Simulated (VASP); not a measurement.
Runs of VASP 6.6.1 on ScAl. It takes space group Pm-3m (No. 221, cubic). Conventional cell: a = 3.370 Å, b = 3.370 Å, c = 3.370 Å, α = 90.00°, β = 90.00°, γ = 90.00°. Around Sc (site symmetry m-3m) lie 8 Al at 2.92 Å. Al (site symmetry m-3m) is surrounded by 8 Sc at 2.92 Å. The cell comes from a database or a generator and needn't be the stable form of this composition.

| level | potentials or basis | gap on the mesh (eV) | pressure (GPa) | relaxed volume (Å³/atom) |
| --- | --- | --- | --- | --- |
| AM05 | VASP PAW PBE potentials, release 64 (Sc_sv, Al) | none | 0.0 | 18.76 |
| RPBE | VASP PAW PBE potentials, release 64 (Sc_sv, Al) | none | 0.0 | 19.84 |
| BLYP | VASP PAW PBE potentials, release 64 (Sc_sv, Al) | none | 0.0 | (b) |
| vdW-DF-cx | VASP PAW PBE potentials, release 64 (Sc_sv, Al) | none | 0.0 | (a) |
| SCAN | VASP PAW PBE potentials, release 64 (Sc_sv, Al) | none | 0.0 | 19.02 |
| optB88-vdW | VASP PAW PBE potentials, release 64 (Sc_sv, Al) | none | -0.1 | - |
| PW91 | VASP PAW PBE potentials, release 64 (Sc_sv, Al) | none | 0.0 | 19.30 |
| PBE | VASP PAW PBE potentials, release 64 (Sc_sv, Al) | none | 0.0 | 19.31 |
| LDA | VASP PAW LDA potentials, release 64 (Sc_sv, Al) | none | 0.0 | 18.14 |
| rev-vdW-DF2 | VASP PAW PBE potentials, release 64 (Sc_sv, Al) | none | 0.0 | 18.99 |
| r2SCAN | VASP PAW PBE potentials, release 64 (Sc_sv, Al) | none | -0.1 | 19.21 |
| revPBE | VASP PAW PBE potentials, release 64 (Sc_sv, Al) | none | 0.0 | 19.71 |

Alike in all rows: task relaxation of cell and atoms; no spin polarisation; cell relaxed; k mesh 8 × 8 × 8; cutoff (eV) 600; smearing fermi-dirac 0.05 eV.

Question: Fill in the values left out.

Answer: (a) 18.88; (b) 19.91.

Caveats: the PAW data sets were made with another functional, which shifts forces and pressure a little (some runs); the relaxation stopped at its first step, so nothing moved (some runs).

A gap of «none» marks a metal or a gap under the smearing width.

Cost: 12 timed runs behind this (inputs of 2 atoms) took 26 s to 3.4 min of wall time each (median 36 s), on one MPI rank of Intel Xeon Platinum 8488C (Sapphire Rapids). Among them: PW91 cell relaxation, 26 s; RPBE cell relaxation, 31 s; AM05 cell relaxation, 32 s; BLYP cell relaxation, 47 s; rev-vdW-DF2 cell relaxation, 76 s; SCAN cell relaxation, 3.4 min. Launch command: `mpirun -np 1 vasp_std > vasp.out`. The times give a sense of scale, and aren't a controlled comparison. The hosts were shared with other jobs, which can slow a run.
